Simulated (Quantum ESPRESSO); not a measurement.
# Ti (P6/mmm) in Quantum ESPRESSO: further runs, part 2 of 2

Quantum ESPRESSO 7.5.

## 3. Single point, LDA, 16.00 Å³/atom

pw.in

```
&CONTROL
  calculation = 'scf'
  prefix = 'pwscf'
  outdir = './tmp'
  pseudo_dir = './pseudo'
  tprnfor = .true.
  tstress = .true.
  disk_io = 'nowf'
/
&SYSTEM
  ibrav = 0
  nat = 3
  ntyp = 1
  ecutwfc = 45
  ecutrho = 360
  nbnd = 26
  occupations = 'smearing'
  smearing = 'fd'
  degauss = 0.00367493
/
&ELECTRONS
  conv_thr = 6d-10
  electron_maxstep = 120
  mixing_beta = 0.5
/
ATOMIC_SPECIES
Ti    47.8670 ti_lda_v1.4.uspp.F.UPF
CELL_PARAMETERS angstrom
   4.4741369374    0.0000000000    0.0000000000
  -2.2370684687    3.8747162478    0.0000000000
   0.0000000000    0.0000000000    2.7685496267
ATOMIC_POSITIONS crystal
Ti     0.6666666667    0.3333333333    0.5000000000
Ti     0.3333333333    0.6666666667    0.5000000000
Ti     0.0000000000    0.0000000000    0.0000000000
K_POINTS automatic
7 7 9 0 0 0
```

Potentials or basis: GBRV 1.5 LDA.

Started as:

```console
$ OMP_NUM_THREADS=1 mpirun -n 2 pw.x -nk 2 -in pw.in > pw.out
```

It took 24 s on 2 MPI ranks of Arm Neoverse V1, shared host; peak memory 0.24 GiB.

It converged, with:

* Free energy: -4867.0963 eV
* Pressure: -1.1 GPa
* Band gap on the k mesh: none (metal or under the smearing width)

## 4. Single point, LDA, 16.34 Å³/atom

pw.in: that of step 3 with these lines changed.

```diff
@@ -28,5 +28,5 @@
 CELL_PARAMETERS angstrom
-   4.4741369374    0.0000000000    0.0000000000
-  -2.2370684687    3.8747162478    0.0000000000
-   0.0000000000    0.0000000000    2.7685496267
+   4.5056459821    0.0000000000    0.0000000000
+  -2.2528229910    3.9020038809    0.0000000000
+   0.0000000000    0.0000000000    2.7880470975
 ATOMIC_POSITIONS crystal
```

Started as:

```console
$ OMP_NUM_THREADS=1 mpirun -n 2 pw.x -nk 2 -in pw.in > pw.out
```

It took 24 s on 2 MPI ranks of Arm Neoverse V1, shared host; peak memory 0.26 GiB.

Results (log left out):

| Quantity | Value |
| --- | --- |
| Free energy | -4867.0814 eV |
| Pressure | -3.6 GPa |
| Band gap on the k mesh | none (metal or under the smearing width) |

## 5. Single point, LDA, 16.68 Å³/atom

pw.in: that of step 4 with these lines changed.

```diff
@@ -28,5 +28,5 @@
 CELL_PARAMETERS angstrom
-   4.5056459821    0.0000000000    0.0000000000
-  -2.2528229910    3.9020038809    0.0000000000
-   0.0000000000    0.0000000000    2.7880470975
+   4.5367203846    0.0000000000    0.0000000000
+  -2.2683601923    3.9289151029    0.0000000000
+   0.0000000000    0.0000000000    2.8072756161
 ATOMIC_POSITIONS crystal
```

Started as:

```console
$ OMP_NUM_THREADS=1 mpirun -n 2 pw.x -nk 2 -in pw.in > pw.out
```

It took 24 s on 2 MPI ranks of Arm Neoverse V1, shared host; peak memory 0.26 GiB.

It converged, with:

| Quantity | Value |
| --- | --- |
| Free energy | -4867.0510 eV |
| Pressure | -5.9 GPa |
| Band gap on the k mesh | none (metal or under the smearing width) |

## 6. Single point, LDA, 17.02 Å³/atom

pw.in: that of step 5 with these lines changed.

```diff
@@ -28,5 +28,5 @@
 CELL_PARAMETERS angstrom
-   4.5367203846    0.0000000000    0.0000000000
-  -2.2683601923    3.9289151029    0.0000000000
-   0.0000000000    0.0000000000    2.8072756161
+   4.5673748306    0.0000000000    0.0000000000
+  -2.2836874153    3.9554626319    0.0000000000
+   0.0000000000    0.0000000000    2.8262442700
 ATOMIC_POSITIONS crystal
```

Potentials or basis: GBRV 1.5 LDA.

Started as:

```console
$ OMP_NUM_THREADS=1 mpirun -n 2 pw.x -nk 2 -in pw.in > pw.out
```

Wall time 23 s (2 MPI ranks of Arm Neoverse V1, shared host); peak memory 0.26 GiB.

The run converged. Its results:

| Item | Value |
| --- | --- |
| Free energy | -4867.0068 eV |
| Pressure | -8.0 GPa |
| Band gap on the k mesh | none (metal or under the smearing width) |

## 7. Single point, LDA, 17.36 Å³/atom

pw.in: that of step 6 with these lines changed.

```diff
@@ -28,5 +28,5 @@
 CELL_PARAMETERS angstrom
-   4.5673748306    0.0000000000    0.0000000000
-  -2.2836874153    3.9554626319    0.0000000000
-   0.0000000000    0.0000000000    2.8262442700
+   4.5976232276    0.0000000000    0.0000000000
+  -2.2988116138    3.9816585121    0.0000000000
+   0.0000000000    0.0000000000    2.8449616649
 ATOMIC_POSITIONS crystal
```

Started as:

```console
$ OMP_NUM_THREADS=1 mpirun -n 2 pw.x -nk 2 -in pw.in > pw.out
```

It took 24 s on 2 MPI ranks of Arm Neoverse V1, shared host; peak memory 0.26 GiB.

Results (log left out):

```yaml
Free_energy: -4866.9500 eV
Pressure: -9.9 GPa
Band_gap_on_the_k_mesh: none (metal or under the smearing width)
```

## 8. Single point, LDA, 17.70 Å³/atom

pw.in: that of step 7 with these lines changed.

```diff
@@ -28,5 +28,5 @@
 CELL_PARAMETERS angstrom
-   4.5976232276    0.0000000000    0.0000000000
-  -2.2988116138    3.9816585121    0.0000000000
-   0.0000000000    0.0000000000    2.8449616649
+   4.6274787604    0.0000000000    0.0000000000
+  -2.3137393802    4.0075141620    0.0000000000
+   0.0000000000    0.0000000000    2.8634359596
 ATOMIC_POSITIONS crystal
```

Started as:

```console
$ OMP_NUM_THREADS=1 mpirun -n 2 pw.x -nk 2 -in pw.in > pw.out
```

Run time: 25 s. Hardware: 2 MPI ranks of Arm Neoverse V1, shared host; peak memory 0.26 GiB.

Results (log left out):

```
Free energy            : -4866.8817 eV
Pressure               : -11.6 GPa
Band gap on the k mesh : none (metal or under the smearing width)
```

## 9. Single point, LDA, 18.04 Å³/atom

pw.in: that of step 8 with these lines changed.

```diff
@@ -28,5 +28,5 @@
 CELL_PARAMETERS angstrom
-   4.6274787604    0.0000000000    0.0000000000
-  -2.3137393802    4.0075141620    0.0000000000
-   0.0000000000    0.0000000000    2.8634359596
+   4.6569539421    0.0000000000    0.0000000000
+  -2.3284769710    4.0330404181    0.0000000000
+   0.0000000000    0.0000000000    2.8816748970
 ATOMIC_POSITIONS crystal
```

Potentials or basis: GBRV 1.5 LDA.

Started as:

```console
$ OMP_NUM_THREADS=1 mpirun -n 2 pw.x -nk 2 -in pw.in > pw.out
```

Run time: 23 s. Hardware: 2 MPI ranks of Arm Neoverse V1, shared host; peak memory 0.28 GiB.

Results (log left out):

* Free energy: -4866.8032 eV
* Pressure: -13.1 GPa
* Band gap on the k mesh: none (metal or under the smearing width)

## 10. Equation of state, LDA

No new run: the results of the series are fitted here.

What came out:

- Equilibrium volume: 15.87 Å³/atom (rough: see the caveat)
- Bulk modulus at fixed shape and positions: 130 GPa (rough)

Energy against volume, from the lowest point:
```tsv
volume (Å³/atom)	energy (meV/atom)
15.999	0.00
16.339	4.98
16.679	15.10
17.020	29.83
17.360	48.79
17.701	71.55
18.041	97.70
```

Caveat: the minimum lies near or beyond the end of the volumes run; the cell was scaled at fixed shape and fractional positions, which overstates the stiffness of a crystal with free parameters, most of all of layers and chains.

## 11. Single point, r2SCAN, 16.00 Å³/atom

pw.in

```
&CONTROL
  calculation = 'scf'
  prefix = 'pwscf'
  outdir = './tmp'
  pseudo_dir = './pseudo'
  tprnfor = .true.
  tstress = .true.
  disk_io = 'nowf'
/
&SYSTEM
  ibrav = 0
  nat = 3
  ntyp = 1
  ecutwfc = 70
  nbnd = 26
  input_dft = 'r2scan'
  occupations = 'smearing'
  smearing = 'fd'
  degauss = 0.00367493
  nosym = .true.
  nr1 = 48
  nr2 = 48
  nr3 = 36
/
&ELECTRONS
  conv_thr = 1d-08
  electron_maxstep = 120
  mixing_beta = 0.5
/
ATOMIC_SPECIES
Ti    47.8670 Ti_ONCV_PBE-1.2.upf
CELL_PARAMETERS angstrom
   4.4741369374    0.0000000000    0.0000000000
  -2.2370684687    3.8747162478    0.0000000000
   0.0000000000    0.0000000000    2.7685496267
ATOMIC_POSITIONS crystal
Ti     0.6666666667    0.3333333333    0.5000000000
Ti     0.3333333333    0.6666666667    0.5000000000
Ti     0.0000000000    0.0000000000    0.0000000000
K_POINTS automatic
5 5 6 0 0 0
```

Potentials or basis: SG15 PBE 1.2.

Started as:

```console
$ OMP_NUM_THREADS=1 mpirun -n 2 pw.x -nk 2 -in pw.in > pw.out
```

Wall time 5.1 min (2 MPI ranks of Arm Neoverse V1, shared host); peak memory 0.26 GiB.

The run converged. Its results:

```
Free energy            : -4710.2287 eV
Pressure               : 8.6 GPa
Band gap on the k mesh : none (metal or under the smearing width)
```

Caveat: the k mesh is coarse (spacing up to 0.38 Å⁻¹), so the values aren't converged; the potentials were made for another functional, which shifts forces and pressure.

## 12. The reference run

An earlier run on the cell as given: functional PBEsol; potentials or basis GBRV 1.5 PBEsol; cutoff 612 eV; density cutoff 4898 eV; k mesh 7 × 7 × 9; occupations fermi-dirac, width 0.05 eV; no spin polarisation.

* Pressure: -3.8 GPa
* Band gap on the k mesh: none (metal or under the smearing width)

## 13. The runs side by side

```csv
task,level,potentials or basis,form of the LDA correlation,gap on the mesh (eV),pressure (GPa)
band structure,PBEsol,GBRV 1.5 PBEsol,-,none,-3.8
equation of state,LDA,GBRV 1.5 LDA,PZ81,-,-
single point,PBEsol,GBRV 1.5 PBEsol,-,none,-3.8
```

Alike in all rows: no spin polarisation; cell as given; k mesh 7 × 7 × 9; cutoff (eV) 612; smearing fermi-dirac 0.05 eV.

Caveats: some levels on the path didn't converge (some runs); the minimum lies near or beyond the end of the volumes run (some runs); the cell was scaled at fixed shape and fractional positions, which overstates the stiffness of a crystal with free parameters, most of all of layers and chains (some runs).

Absolute energies hang on the potentials; compare differences alone.
